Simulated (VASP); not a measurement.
# TiH (P4_2/mmc) in VASP: a series of runs

One crystal, TiH, is run at these levels: TPSSh, optB86b-vdW, BEEF-vdW; tasks: density of states, optical spectrum, elastic constants.

Program: VASP 6.6.1. These are calculated values, not measurements. Logs are shortened: lines on timing, memory, paths and dates and some standing lists are left out, and cuts for length are marked.

## Step 1: The crystal as given

Symmetry: P4_2/mmc, No. 131, tetragonal system. The conventional cell has a = 2.947 Å, b = 2.947 Å, c = 4.568 Å, α = 90.00°, β = 90.00°, γ = 90.00°. Ti (site symmetry mmm) has 4 H at 1.86 Å as nearest neighbours. H (site symmetry -4m2) is surrounded by 4 Ti at 1.86 Å.

The cell comes from a database or a generator and needn't be the stable form of this composition.

## Step 2: Density of states, TPSSh

POSCAR

```
TiH
1.0
    2.9474928546      0.0000000000      0.0000000000
    0.0000000000      2.9474928546      0.0000000000
    0.0000000000      0.0000000000      4.5681404800
Ti H
2 2
Cartesian
    0.0000000000      1.4737464273      0.0000000000
    1.4737464273      0.0000000000      2.2840702400
    0.0000000000      0.0000000000      3.4261053600
    0.0000000000      0.0000000000      1.1420351200
```

INCAR.step1

```
SYSTEM = TiH
PREC = Accurate
ENCUT = 520
EDIFF = 1E-5
ISMEAR = 0
SIGMA = 0.01
LREAL = .FALSE.
LASPH = .TRUE.
NELM = 80
ALGO = Normal
ISIF = 2
LWAVE = .TRUE.
LCHARG = .FALSE.
LMAXMIX = 4
NBANDS = 19
GGA = PE
```

INCAR.step2

```
SYSTEM = TiH
PREC = Accurate
ENCUT = 520
EDIFF = 1E-7
ISMEAR = -5
SIGMA = 0.01
LREAL = .FALSE.
LASPH = .TRUE.
NELM = 80
ALGO = Normal
ISIF = 2
LWAVE = .FALSE.
LCHARG = .FALSE.
LMAXMIX = 4
METAGGA = TPSS
LHFCALC = .TRUE.
AEXX = 0.1
LMIXTAU = .TRUE.
PRECFOCK = Fast
LORBIT = 11
NBANDS = 19
ISTART = 1
NEDOS = 2001
```

KPOINTS

```
regular mesh
0
G
  5 5 3
  0 0 0
```

Potentials or basis: VASP PAW PBE potentials, release 64 (Ti_pv, H).

The run is started by

```
$ cat potpaw_PBE.64/Ti_pv/POTCAR potpaw_PBE.64/H/POTCAR > POTCAR
$ cp INCAR.step1 INCAR
$ mpirun -np 1 vasp_std > vasp.out
$ cp INCAR.step2 INCAR
$ mpirun -np 1 vasp_std > vasp.out
```

OUTCAR:

```text
SYSTEM = TiH
   PREC = Accurate
   ENCUT = 520
   EDIFF = 1E-7
   ISMEAR = -5
   LREAL = .FALSE.
   LASPH = .TRUE.
   NELM = 80
   ISIF = 2
   METAGGA = TPSS
   LHFCALC = .TRUE.
   AEXX = 0.1
   PRECFOCK = Fast
   LORBIT = 11
   ISTART = 1

 ion  position               nearest neighbor table
   1  0.000  0.500  0.000-   3 1.86   4 1.86   3 1.86   4 1.86   2 3.09   2 3.09   2 3.09   2 3.09
                             2 3.09   2 3.09   2 3.09   2 3.09
   2  0.500  0.000  0.500-   3 1.86   4 1.86   3 1.86   4 1.86   1 3.09   1 3.09   1 3.09   1 3.09
                             1 3.09   1 3.09   1 3.09   1 3.09
   3  0.000  0.000  0.750-   1 1.86   2 1.86   1 1.86   2 1.86
   4  0.000  0.000  0.250-   1 1.86   2 1.86   1 1.86   2 1.86

  LATTYP: Found a simple tetragonal cell.
 ALAT       =     2.9474928546
 C/A-ratio  =     1.5498393738

  Lattice vectors:

 A1 = (   2.9474928546,   0.0000000000,   0.0000000000)
 A2 = (   0.0000000000,   2.9474928546,   0.0000000000)
 A3 = (   0.0000000000,   0.0000000000,   4.5681404800)

Analysis of symmetry for initial positions (statically):
=====================================================================
 Subroutine PRICEL returns:
 Original cell was already a primitive cell.

 Routine SETGRP: Setting up the symmetry group for a
 simple tetragonal supercell.

 Subroutine GETGRP returns: Found 16 space group operations
 (whereof  8 operations were pure point group operations)
 out of a pool of 16 trial point group operations.

The static configuration has the point symmetry D_2h.
 The point group associated with its full space group is D_4h.

Analysis of symmetry for dynamics (positions and initial velocities):
=====================================================================
 Subroutine PRICEL returns:
 Original cell was already a primitive cell.

 Routine SETGRP: Setting up the symmetry group for a
 simple tetragonal supercell.

 Subroutine GETGRP returns: Found 16 space group operations
 (whereof  8 operations were pure point group operations)
 out of a pool of 16 trial point group operations.

The dynamic configuration has the point symmetry D_2h.
 The point group associated with its full space group is D_4h.

 Subroutine INISYM returns: Found 16 space group operations
 (whereof  8 operations are pure point group operations),
 and found     1 'primitive' translations

----------------------------------------------------------------------------------------

                                     Primitive cell

  volume of cell :      39.6867

  direct lattice vectors                    reciprocal lattice vectors
     2.947492855  0.000000000  0.000000000     0.339271391  0.000000000  0.000000000
     0.000000000  2.947492855  0.000000000     0.000000000  0.339271391  0.000000000
     0.000000000  0.000000000  4.568140480     0.000000000  0.000000000  0.218907454

  length of vectors
     2.947492855  2.947492855  4.568140480     0.339271391  0.339271391  0.218907454

  position of ions in fractional coordinates (direct lattice)
     0.000000000  0.500000000  0.000000000
     0.500000000  0.000000000  0.500000000
     0.000000000  0.000000000  0.750000000
     0.000000000  0.000000000  0.250000000

  ion indices of the primitive-cell ions
   primitive index   ion index
                 1           1
                 2           2
                 3           3
                 4           4

----------------------------------------------------------------------------------------

 KPOINTS: regular mesh

Automatic generation of k-mesh.
 Grid dimensions read from file:
 generate k-points for:    5    5    3

 Generating k-lattice:

  Cartesian coordinates                     Fractional coordinates (reciprocal lattice)
     0.067854278  0.000000000  0.000000000     0.200000000  0.000000000  0.000000000
     0.000000000  0.067854278  0.000000000     0.000000000  0.200000000  0.000000000
     0.000000000  0.000000000  0.072969151     0.000000000  0.000000000  0.333333333

  Length of vectors
     0.067854278  0.067854278  0.072969151

  Shift w.r.t. Gamma in fractional coordinates (k-lattice)
     0.000000000  0.000000000  0.000000000

 TETIRR: Found    104 inequivalent tetrahedra from      450

 Subroutine IBZKPT returns following result:
 ===========================================

 Found     12 irreducible k-points:

 Following reciprocal coordinates:
            Coordinates               Weight
  0.000000  0.000000  0.000000      1.000000
  0.200000  0.000000  0.000000      4.000000
  0.400000  0.000000  0.000000      4.000000
  0.200000  0.200000  0.000000      4.000000
  0.400000  0.200000  0.000000      8.000000
  0.400000  0.400000  0.000000      4.000000
  0.000000  0.000000  0.333333      2.000000
  0.200000  0.000000  0.333333      8.000000
  0.400000  0.000000  0.333333      8.000000
  0.200000  0.200000  0.333333      8.000000
  0.400000  0.200000  0.333333     16.000000
  0.400000  0.400000  0.333333      8.000000
   k-points           NKPTS =     12   k-points in BZ     NKDIM =     75   number of bands    NBANDS=     19
   number of dos      NEDOS =   2001   number of ions     NIONS =      4
   total plane-waves  NPLWV =  20736
   dimension x,y,z NGX =    24 NGY =   24 NGZ =   36
   dimension x,y,z NGXF=    48 NGYF=   48 NGZF=   72
   ions per type =               2   2
   NGX,Y,Z   is equivalent  to a cutoff of  13.54, 13.54, 13.10 a.u.
   NGXF,Y,Z  is equivalent  to a cutoff of  27.07, 27.07, 26.20 a.u.
 SYSTEM =  TiH
   PREC   = accura    normal or accurate (medium, high low for compatibility)
   ISTART =      1    job   : 0-new  1-cont  2-samecut
   ICHARG =      0    charge: 1-file 2-atom 10-const
   ISPIN  =      1    spin polarized calculation?
   LNONCOLLINEAR =      F non collinear calculations
   LSORBIT =      F    spin-orbit coupling
   LASPH  =      T    aspherical Exc in radial PAW
   ENCUT  =  520.0 eV  38.22 Ry    6.18 a.u.   5.48  5.48  8.49*2*pi/ulx,y,z
   NELM   =     80;   NELMIN=  2; NELMDL=  0     # of ELM steps
   EDIFF  = 0.1E-06   stopping-criterion for ELM
   LREAL  =      F    real-space projection
   EDIFFG = 0.1E-05   stopping-criterion for IOM
   NSW    =      0    number of steps for IOM
   IBRION =     -1    ionic relax: 0-MD 1-quasi-New 2-CG
   NFREE  =      0    steps in history (QN), initial steepest desc. (CG)
   ISIF   =      2    stress and relaxation
   ISYM   =      3    0-nonsym 1-usesym 2-fastsym
   POTIM  = 0.5000    time-step for ionic-motion
   TEBEG  =    0.0;   TEEND  =   0.0 temperature during run
   PSTRESS=    0.0 pullay stress
   NELECT =      22.0000    total number of electrons
   NUPDOWN=      -1.0000    fix difference up-down
   EMIN   =  10.00;   EMAX   =-10.00  energy-range for DOS
   EFERMI =   0.00;   METHOD = LEGACY
   ISMEAR =    -5;   SIGMA  =   0.01  broadening in eV -4-tet -1-fermi 0-gaus
   EFERMI_NEDOS =   21; number of points for ismear=-14 and -15
   IALGO  =     38    algorithm
   IMIX   =      1    mixing-type and parameters
     AMIX     =   0.40;   BMIX     =  1.00
     AMIX_MAG =   1.60;   BMIX_MAG =  1.00
  volume/ion in A,a.u.               =       9.92        66.95
  Fermi-wavevector in a.u.,A,eV,Ry     =   1.344830  2.541360 24.607059  1.808568
  Thomas-Fermi vector in A             =   2.472792
   LORBIT       =     11    0 simple, 1 ext, 2 COOP (PROOUT), +10 PAW based schemes
   METAGGA = TPSS    functional components
   LHFCALC =     T    Hartree Fock is set to
   PRECFOCK=fast      Normal, Fast or Accurate (Low or Medium for compatibility)
   ENCUT4O =  -1.0   cutoff for four orbital integrals eV
   NKREDX  =     1    reduce k-point grid by
   NKREDY  =     1    reduce k-point grid by
   NKREDZ  =     1    reduce k-point grid by
   AEXX    =    0.1000 exact exchange contribution
   HFSCREEN=    0.0000 screening length (either q_TF or 0.3 A-1)
   HFSCREENC=   0.0000 screening length for correlation (either q_TF or 0.3 A-1)
   ENCUTFOCK=  -1.0 apply spherical cutoff to Coloumb kernel
   IVDW    =     0    specifies the selected vdW correction
   LEPSILON=     F    determine dielectric tensor
   LRPA    =     F    only Hartree local field effects (RPA)
 non-spin polarized calculation
 Fermi weights with tetrahedron method with Bloechl corrections
  energy-cutoff  :      520.00
  volume of cell :       39.69
 maximum number of plane-waves:      1085
 NGX is ok and might be reduce to    24
  NGX = 12; NGY = 12; NGZ = 18

 number of electron      21.9999997 magnetization

 Free energy of the ion-electron system (eV)
  ---------------------------------------------------
  ext. energy  EPLUGINS =         0.00000000
  ---------------------------------------------------
  free energy    TOTEN  =       -39.76914422 eV

  energy without entropy =      -39.76914422  energy(sigma->0) =      -39.76914422

 E-fermi :   5.4880     XC(G=0): -10.7631

 val. band max:        5.4844026667   @ k =   0.2000   0.0000   0.0000
 cond. band min:       5.8320455861   @ k =   0.4000   0.4000   0.3333
 fundamental gap:      0.3476429194
 Fermi energy:         5.4880271961

 k-point     1 :       0.0000    0.0000    0.0000
  band No.  band energies     occupation
      1     -29.9520      2.00000
      2     -29.6179      2.00000
      3     -29.6179      2.00000
      4     -29.5038      2.00000
      5     -29.4817      2.00000
      6     -29.4817      2.00000
[... 11 lines left out ...]
     18       8.9965      0.00000
     19      13.6566      0.00000

 k-point     2 :       0.2000    0.0000    0.0000
  band No.  band energies     occupation
      1     -29.8937      2.00000
      2     -29.7379      2.00000
      3     -29.6043      2.00000
      4     -29.5997      2.00000
      5     -29.5296      2.00000
      6     -29.4806      2.00000
[... 212 lines left out ...]
 k-point    12 :       0.4000    0.4000    0.3333
  band No.  band energies     occupation
      1     -29.9611      2.00000
      2     -29.8400      2.00000
      3     -29.8085      2.00000
      4     -29.7248      2.00000
      5     -29.6231      2.00000
      6     -29.6158      2.00000
[... 11 lines left out ...]
     18      11.2267      0.00000
     19      11.5142      0.00000

------------------------ aborting loop because EDIFF is reached ----------------------------------------

  FORCE on cell =-STRESS in cart. coord.  units (eV):
  Direction    XX          YY          ZZ          XY          YZ          ZX
  --------------------------------------------------------------------------------------
  -------------------------------------------------------------------------------------
  Total       -0.7280832     -0.7280832     -0.7672568     -0.0000000      0.0000000      0.0000000
  in kB      -29.3931818    -29.3931818    -30.9746480     -0.0000000      0.0000000      0.0000000
  external PRESSURE =     -29.9203372 kB  Pullay stress =       0.0000000 kB

 VOLUME and BASIS-vectors are now :
 -----------------------------------------------------------------------------
  energy-cutoff  :      520.00
  volume of cell :       39.69
      direct lattice vectors                 reciprocal lattice vectors
     2.947492855  0.000000000  0.000000000     0.339271391  0.000000000  0.000000000
     0.000000000  2.947492855  0.000000000     0.000000000  0.339271391  0.000000000
     0.000000000  0.000000000  4.568140480     0.000000000  0.000000000  0.218907454

 POSITION                                       TOTAL-FORCE (eV/Angst)
 -----------------------------------------------------------------------------------
      0.00000      1.47375      0.00000         0.000000      0.000000     -0.000000
      1.47375      0.00000      2.28407         0.000000      0.000000     -0.000000
      0.00000      0.00000      3.42611         0.000000      0.000000      0.000000
      0.00000      0.00000      1.14204         0.000000      0.000000      0.000000
 -----------------------------------------------------------------------------------
    total drift:                               -0.000000     -0.000000      0.000000

  FREE ENERGIE OF THE ION-ELECTRON SYSTEM (eV)
  ---------------------------------------------------
  free  energy   TOTEN  =       -39.7691442179 eV

  energy  without entropy=      -39.7691442179  energy(sigma->0) =      -39.76914422

 total charge

# of ion       s       p       d       tot
------------------------------------------
    1        0.276   6.290   1.992   8.558
    2        0.276   6.290   1.992   8.558
    3        0.621   0.019   0.000   0.640
    4        0.621   0.019   0.000   0.640
--------------------------------------------------
tot          1.795  12.616   3.984  18.395
```

It took 3.6 min on 1 thread of Intel Xeon 6975P-C (Granite Rapids), shared host; peak memory 0.17 GiB.

What came out:

- Free energy: -39.7691 eV
- Pressure: -3.0 GPa
- Band gap on the k mesh: 0.35 eV, indirect (least direct gap 0.51 eV)
- Valence electrons inside the program's atomic spheres: Ti 8.56; H 0.64

States per cell in windows of 1 eV (zero at the valence-band top; states under -8 eV left out):
```tsv
from (eV)	total	Ti1_d	Ti2_d	H3_s	H4_s	Ti1_p	Ti2_p
-8.0	0.88	0.08	0.08	0.13	0.13	0.03	0.03
-7.0	1.93	0.17	0.17	0.30	0.30	0.12	0.12
-6.0	0.35	0.03	0.03	0.05	0.05	0.02	0.02
-5.0	0.00	0.00	0.00	0.00	0.00	0.00	0.00
-4.0	0.00	0.00	0.00	0.00	0.00	0.00	0.00
-3.0	2.25	0.54	0.54	0.02	0.02	0.06	0.06
-2.0	2.32	0.65	0.65	0.01	0.01	0.07	0.07
-1.0	1.48	0.50	0.50	0.00	0.00	0.04	0.04
0.0	1.81	0.69	0.69	0.00	0.00	0.02	0.02
1.0	3.40	1.45	1.45	0.00	0.00	0.02	0.02
2.0	3.44	1.54	1.54	0.00	0.00	0.02	0.02
3.0	3.93	1.80	1.80	0.01	0.01	0.03	0.03
4.0	1.28	0.49	0.49	0.01	0.01	0.04	0.04
5.0	0.24	0.08	0.08	0.00	0.00	0.01	0.01
6.0	1.09	0.33	0.33	0.03	0.03	0.05	0.05
7.0	0.70	0.17	0.17	0.03	0.03	0.03	0.03
```

Caveat: the k mesh is coarse (spacing up to 0.46 Å⁻¹), so the values aren't converged, least of all with exact exchange; the PAW data sets were made with another functional, which shifts forces and pressure a little; an odd mesh through Γ misses points on the zone boundary, where band edges often lie.

[end of part 1 of 2]
